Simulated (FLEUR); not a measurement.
# TaP (I4_1md) in FLEUR: single point with PBEsol

Aim: the single point of TaP with PBEsol.

Program: FLEUR MaX-R8.1 (later development tree). These are calculated values, not measurements. Logs are shortened: lines on timing, memory, paths and dates and some standing lists are left out, and cuts for length are marked.

### Step 1. The structure

The structure is tetragonal, space group I4_1md (No. 109). Conventional cell: a = 3.325 Å, b = 3.325 Å, c = 11.401 Å, α = 90.00°, β = 90.00°, γ = 90.00°. Ta (site symmetry 2mm) is surrounded by 6 P at 2.53 to 2.54 Å. P (site symmetry 2mm) is surrounded by 6 Ta at 2.53 to 2.54 Å.

The cell is a database's computed one.

### Step 2. Single point, PBEsol

The input, inp.xml:

```xml
<?xml version="1.0" encoding="UTF-8" standalone="no"?>
<fleurInput fleurInputVersion="0.39">
   <comment>
      TaP                                                                                                 
   </comment>
   <calculationSetup>
      <cutoffs Kmax="5.47" Gmax="17.0" GmaxXC="17.0" numbands="0"/>
      <scfLoop itmax="60" minDistance="0.00001" maxIterBroyd="15" imix="Anderson" alpha="0.05" precondParam="0.0" spinf="2.0" sdNocoIR="T"/>
      <coreElectrons ctail="T" frcor="F" kcrel="0" coretail_lmax="0"/>
      <xcFunctional name="PBEs" relativisticCorrections="F"/>
      <magnetism jspins="1"/>
      <soc l_soc="F" theta="0.0" phi="0.0" spav="F"/>
      <expertModes spex="0" secvar="F"/>
      <geometryOptimization l_f="F" forcealpha="1.0" forcemix="BFGS" epsdisp="0.00001" epsforce="0.00001"/>
      <ldaU l_linMix="F" mixParam="0.05" spinf="1.0"/>
   </calculationSetup>
   <cell>
      <bzIntegration valenceElectrons="76.0" mode="hist" fermiSmearingEnergy="0.00183747">
         <kPointListSelection listName="default-1"/>
         <!-- k-points included here -->
         <xi:include xmlns:xi="http://www.w3.org/2001/XInclude" href="kpts.xml"> </xi:include>
      </bzIntegration>
      <!-- symmetry operations included here -->
      <xi:include xmlns:xi="http://www.w3.org/2001/XInclude" href="sym.xml"> </xi:include>
      <bulkLattice scale="1.0">
         <bravaisMatrix>
            <row-1>   -3.1416689262570503     3.1416689262570503    10.7727551422603067</row-1>
            <row-2>    3.1416689262570503    -3.1416689262570503    10.7727551422603067</row-2>
            <row-3>    3.1416689262570503     3.1416689262570503   -10.7727551422603067</row-3>
         </bravaisMatrix>
      </bulkLattice>
   </cell>
   <atomSpecies>
      <species name="Tantalum (Ta)" element="Ta" atomicNumber="73">
         <mtSphere radius="2.47" gridPoints="853" logIncrement="0.016"/>
         <atomicCutoffs lmax="10" lnonsphr="10"/>
         <electronConfig flipSpins="F">
            <coreConfig>(1s1/2) (2s1/2) (2p1/2) (2p3/2) (3s1/2) (3p1/2) (3p3/2) (4s1/2) (3d3/2) (3d5/2) (4p1/2) (4p3/2) (4d3/2) (4d5/2)</coreConfig>
            <valenceConfig>(5s1/2) (5p1/2) (5p3/2) (6s1/2) (4f5/2) (4f7/2) (5d3/2) (5d5/2)</valenceConfig>
            <stateOccupation state="(5d3/2)" spinUp="0.600000" spinDown="0.600000"/>
            <stateOccupation state="(5d5/2)" spinUp="0.900000" spinDown="0.900000"/>
         </electronConfig>
         <energyParameters s="6" p="6" d="5" f="4"/>
         <lo type="SCLO" l="0" n="5" eDeriv="0"/>
         <lo type="SCLO" l="1" n="5" eDeriv="0"/>
         <lo type="SCLO" l="2" n="5" eDeriv="2"/>
         <lo type="SCLO" l="3" n="4" eDeriv="2"/>
      </species>
      <species name="Phosphorous (P)" element="P" atomicNumber="15">
         <mtSphere radius="1.79" gridPoints="609" logIncrement="0.019"/>
         <atomicCutoffs lmax="8" lnonsphr="8"/>
         <electronConfig flipSpins="F">
            <coreConfig>(1s1/2) (2s1/2)</coreConfig>
            <valenceConfig>(2p1/2) (2p3/2) (3s1/2) (3p1/2) (3p3/2)</valenceConfig>
            <stateOccupation state="(3p1/2)" spinUp="0.500000" spinDown="0.500000"/>
            <stateOccupation state="(3p3/2)" spinUp="1.000000" spinDown="1.000000"/>
         </electronConfig>
         <energyParameters s="3" p="3" d="3" f="4"/>
         <lo type="SCLO" l="1" n="2" eDeriv="0"/>
         <lo type="SCLO" l="0" n="3" eDeriv="2"/>
         <lo type="SCLO" l="2" n="3" eDeriv="2"/>
         <lo type="SCLO" l="3" n="4" eDeriv="2"/>
      </species>
   </atomSpecies>
   <atomGroups>
      <atomGroup species="Tantalum (Ta)">
         <relPos label="                   1">-.2504155800 -.2504155800 .0000000000</relPos>
         <relPos label="                   2">.4995844200 -.0004155800 1.000/2.000</relPos>
         <force calculate="T" relaxXYZ="TTT"/>
      </atomGroup>
      <atomGroup species="Phosphorous (P)">
         <relPos label="                   3">.1664175700 .1664175700 .0000000000</relPos>
         <relPos label="                   4">-.0835824300 .4164175700 1.000/2.000</relPos>
         <force calculate="T" relaxXYZ="TTT"/>
      </atomGroup>
   </atomGroups>
   <output dos="F" band="F" slice="F">
      <checks vchk="F" cdinf="F"/>
      <bandDOS minEnergy="-.5*Htr" maxEnergy="0.5*Htr" sigma="0.015" storeEVData="T"/>
      <vacuumDOS vacdos="F" integ="F" star="F" nstars="0" locx1="0.0" locy1="0.0" locx2="0.0" locy2="0.0" nstm="0" tworkf="0.0"/>
      <unfoldingBand unfoldBand="F" supercellX="1" supercellY="1" supercellZ="1"/>
      <plotting iplot="0" polar="F">
         <plot TwoD="T" vec1="  1.0  0.0  0.0" vec2="  0.0  1.0  0.0" vec3="  0.0  0.0  1.0" zero="  0.0  0.0  0.0" file="plot"/>
      </plotting>
      <chargeDensitySlicing numkpt="0" minEigenval="0.0" maxEigenval="0.0" nnne="0" pallst="F"/>
      <specialOutput eonly="F"/>
      <moessbauerParams electricFieldGradient="T" isomerShift="T" coreHyperfine="T" valenceHyperfine="T"/>
      <magneticCircularDichroism mcd="F" energyLo="-10.0" energyUp="0.0"/>
   </output>
  <!-- We include the file relax.xml here to enable relaxations (see documentation) -->
  <xi:include xmlns:xi="http://www.w3.org/2001/XInclude" href="relax.xml"> <xi:fallback/> </xi:include>
</fleurInput>
```

The input, crystal.txt:

```
TaP
&input cartesian=F /
-1.6624996000  1.6624996000  5.7006965200
1.6624996000  -1.6624996000  5.7006965200
1.6624996000  1.6624996000  -5.7006965200
1.8897261246
1.0 1.0 1.0

4
73 0.7495844200  0.7495844200  0.0000000000
73 0.4995844200  0.9995844200  0.5000000000
15 0.1664175700  0.1664175700  0.0000000000
15 0.9164175700  0.4164175700  0.5000000000

&kpt div1=11 div2=11 div3=11 gamma=T /
```

Potentials or basis: all-electron, FLAPW.

Run with:

```sh
inpgen -f crystal.txt -profile fastHighL
# inp.xml edited to the form shown
mpirun -n 4 fleur_MPI -pe_per_kpt 1
```

Output:

```text
Welcome to FLEUR        (www.flapw.de)
      MaX-Release 8.1          (www.max-centre.eu)

 ========== k-point set info ==========
 Selected k-point list: default-1
 k-point list type: mesh
 11 x 11 x 11
 Number of k points: 126

 ------------Calculation Setup---------------------------
 Number of MPI-tasks      :            4
 Number of PE/node        :            4
 Number of OMP-threads    :            1
 Using exactly            1  PE per kpt
 Using exactly            1  PE per kpt
 k-points in parallel     :            4
 pe's per k-point         :            1
 No of k-point loops      :           31
 Using exactly            1  PE per kpt
 Using exactly            1  PE per kpt
 Info/Warning             : your k-point parallelism is not fully load-balanced
 Eigenvalue solver        :       lapack
 Number of basis functions:         1319
 Approximate size of matrices (H+S) per k-point:         0.052 GB
 --------------------------------------------------------
 Iteration:     1   Distance:      11.08418111 me/bohr^3
 Iteration:     2   Distance:       9.93142120 me/bohr^3
 Iteration:     3   Distance:       5.44838190 me/bohr^3
 Iteration:     4   Distance:       2.10614718 me/bohr^3
 Iteration:     5   Distance:       1.40336874 me/bohr^3
 Iteration:     6   Distance:       0.36769595 me/bohr^3
 Iteration:     7   Distance:       0.27442704 me/bohr^3
 Iteration:     8   Distance:       0.05660402 me/bohr^3
 Iteration:     9   Distance:       0.01517992 me/bohr^3
 Iteration:    10   Distance:       0.00654932 me/bohr^3
 Iteration:    11   Distance:       0.00170135 me/bohr^3
 Iteration:    12   Distance:       0.00083086 me/bohr^3
 Iteration:    13   Distance:       0.00026402 me/bohr^3
 Iteration:    14   Distance:       0.00005171 me/bohr^3
 Iteration:    15   Distance:       0.00001480 me/bohr^3
 Iteration:    16   Distance:       0.00001328 me/bohr^3
 Iteration:    17   Distance:       0.00000385 me/bohr^3

 ********************************************************************
 Run finished successfully
 Stop message:
   all done
 ********************************************************************
```

Wall time 21 min (4 MPI ranks of Intel Xeon Platinum 8488C (Sapphire Rapids), shared host).

Results:

- Free energy: -868755.0132 eV
- Band gap on the k mesh: none (metal or under the smearing width)
- Valence electrons inside the program's atomic spheres: Ta 24.78; P 8.19 (radii Ta 2.47, P 1.79 bohr)

Core levels (eV from the Fermi level):
| atom | levels |
| --- | --- |
| 1 Ta | 1s1/2 -67250.1, 2s1/2 -11543.1, 2p1/2 -11031.4, 2p3/2 -9761.8, 3s1/2 -2640.3, 3p1/2 -2413.1, 3p3/2 -2139.8, 4s1/2 -534.2, 3d3/2 -1756.1, 3d5/2 -1696.6, 4p1/2 -440.5, 4p3/2 -377.5, 4d3/2 -223.7, 4d5/2 -212.1 |
| 2 Ta | 1s1/2 -67250.1, 2s1/2 -11543.1, 2p1/2 -11031.4, 2p3/2 -9761.8, 3s1/2 -2640.3, 3p1/2 -2413.1, 3p3/2 -2139.8, 4s1/2 -534.2, 3d3/2 -1756.1, 3d5/2 -1696.6, 4p1/2 -440.5, 4p3/2 -377.5, 4d3/2 -223.7, 4d5/2 -212.1 |
| 3 P | 1s1/2 -2074.3, 2s1/2 -167.9 |
| 4 P | 1s1/2 -2074.3, 2s1/2 -167.9 |
